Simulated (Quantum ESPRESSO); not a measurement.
Runs of Quantum ESPRESSO 7.5 on CrB2. It takes space group P6/mmm (No. 191, hexagonal). The conventional cell has a = 2.970 Å, b = 2.970 Å, c = 3.070 Å, α = 90.00°, β = 90.00°, γ = 120.00°. Cr (site symmetry 6/mmm) is surrounded by 12 B at 2.30 Å. Around B (site symmetry -6m2) lie 3 B at 1.71 Å. 

| task | level | potentials or basis | cell | k mesh | cutoff (eV) | form of the LDA correlation | SCF threshold | symmetry | gap on the mesh (eV) | pressure (GPa) | moment (μB) |
| --- | --- | --- | --- | --- | --- | --- | --- | --- | --- | --- | --- |
| single point | PBEsol | GBRV 1.5 PBEsol | as given | 10 × 10 × 9 | 612 | - | 6e-10 Ry | - | none | -10.7 | 1.23 |
| single point | PBEsol | GBRV 1.5 PBEsol | atoms moved at random, drawn with an rms of 0.05 Å | 10 × 10 × 9 | 612 | - | 6e-10 Ry | - | none | -10.1 | 1.18 |
| band structure | LDA | GBRV 1.5 LDA | as given | 10 × 10 × 9 | 612 | PZ81 | 6e-10 Ry | - | none | -18.8 | (a) |
| band structure | PBEsol | GBRV 1.5 PBEsol | as given | 10 × 10 × 9 | 612 | - | 6e-10 Ry | - | none | -10.7 | 1.23 |
| band structure | r2SCAN | SG15 PBE 1.2 | as given | 8 × 8 × 7 | 952 | - | 1e-08 Ry | off | none | - | 2.20 |

Alike in all rows: spin collinear, ferromagnetic start; smearing fermi-dirac 0.05 eV.

Fill in the values left out.

(a) 0.86.

Caveats: a cell with one magnetic atom can't hold antiferromagnetic order, which such compounds often take; so large a pressure means that the cell lies far from this level's equilibrium, or that cutoff or potentials fall short (some runs); the potentials were made for another functional, which shifts forces and pressure (some runs).

A gap of «none» marks a metal or a gap under the smearing width.

Wall times with 3 atoms in the input: PBEsol band structure, 31 s; LDA band structure, 36 s; PBEsol single point (2 runs), 24 s to 2 min each; r2SCAN band structure, 6.3 min. They ran on 2 MPI ranks of Arm Neoverse V2. This isn't a like-for-like benchmark. The hosts were shared, so the times are rough.
